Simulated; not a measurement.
Runs of the program on MoS2. It takes space group R-3m (No. 166, trigonal). Conventional cell: a = 3.171 Å, b = 3.171 Å, c = 18.345 Å, α = 90.00°, β = 90.00°, γ = 120.00°. Mo (site symmetry -3m) has 6 S at 2.39 Å as nearest neighbours. S (site symmetry 3m) is surrounded by 3 Mo at 2.39 Å. Measurements of this composition are mostly on another form, of space group No. 194.

```tsv
task	level	cell	cutoff (eV)	basis error allowed	gap on the mesh (eV)	pressure (GPa)	V0 of scaled cells (Å³/atom)	B0 (GPa)	largest force (eV/Å)
single point	PBE	atoms moved at random, drawn with an rms of 0.05 Å	279	0.001 eV/atom	none	8.9	-	-	1.60
equation of state	r2SCAN	as given	-	0.002 eV/atom	-	-	18.57	140	-
equation of state	PBEsol	as given	-	0.002 eV/atom	-	-	18.09	(b)	-
equation of state	LDA	as given	-	0.002 eV/atom	-	-	(a)	(c)	-
single point	PBE	as given	267	0.001 eV/atom	none	7.9	-	-	1.01
```

Alike in all rows: potentials or basis all-electron LAPW, scalar-relativistic; no spin polarisation; k mesh 10 × 10 × 10; smearing fermi-dirac 0.05 eV.

Problem. Estimate the missing entries.

Solution. (a) 17.76; (b) 145; (c) 153.

Caveats: the cell's inner coordinates are idealised or old, which leaves forces on the atoms; the cell was scaled at fixed shape and fractional positions, which overstates the stiffness of a crystal with free parameters, most of all of layers and chains (some runs).

A k mesh can miss the band edges, and the runs leave out spin-orbit coupling on Mo.

A gap of «none» marks a metal or a gap under the smearing width.

Wall-clock times with 3 atoms in the input: LDA equation of state, 53 s; r2SCAN equation of state, 61 s; PBE single point (2 runs), 30 s to 4 min each; PBEsol equation of state, 3.1 min. They ran on 2 threads of AMD EPYC 9R45 (Zen 5) or Arm Neoverse V1. Each time covers all that its run computed. The hosts were shared with other jobs. The program was a development build.
